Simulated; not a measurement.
Density of states of YSb (Fm-3m, a = 6.117 Å, b = 6.117 Å, c = 6.117 Å, α = 90.00°, β = 90.00°, γ = 90.00°), in states per eV and primitive cell, averaged over bins of 0.5 eV. The calculation used DFT PBEsol, scalar-relativistic, plane waves, PAW.

Cutoff 420 eV; k points 12×12×12 on the computed 2-atom cell (Γ-centred); Gaussian smearing, width 0.10 eV; no spin polarisation.

The cell is relaxed at this level. The states (both spins) are summed by tetrahedra on a 18×18×18 mesh at the self-consistent density. Energies are bin centres; the table starts no lower than −8 eV and ends at 6 eV, or lower where the solved bands end.

It is a metal at this level.

```csv
E − E_F (eV),total,Y 4d,Sb 5p,Y 5s,Sb 5s
-4.10,0.34,0.08,0.19,0.06,0.00
-3.60,1.10,0.25,0.64,0.16,0.02
-3.10,1.81,0.33,1.22,0.17,0.04
-2.60,0.87,0.21,0.58,0.03,0.02
-2.10,2.01,0.65,1.25,0.03,0.02
-1.60,3.52,1.38,2.05,0.02,0.01
-1.10,1.58,0.53,1.01,0.01,0.01
-0.60,0.58,0.20,0.37,0.00,0.00
-0.10,0.29,0.15,0.13,0.00,0.00
0.40,0.40,0.27,0.10,0.00,0.00
0.90,0.71,0.55,0.11,0.01,0.01
1.40,1.11,0.89,0.13,0.03,0.01
1.90,1.66,1.34,0.15,0.07,0.03
2.40,2.19,1.80,0.15,0.08,0.04
2.90,3.93,3.16,0.24,0.29,0.08
3.40,3.01,2.20,0.26,0.37,0.07
```

The columns after the total are the main Löwdin projections on the occupied valence shells of the potentials; 1 other is left out. The rest of the total lies in those, in shells that are empty in the free atom, which aren't projected, and between the atoms.

Spin-orbit coupling is left out, which matters for the bands of heavy elements.

Cost: 1 run of about 0.29 core-minutes, on Arm Neoverse V2 (shared hosts).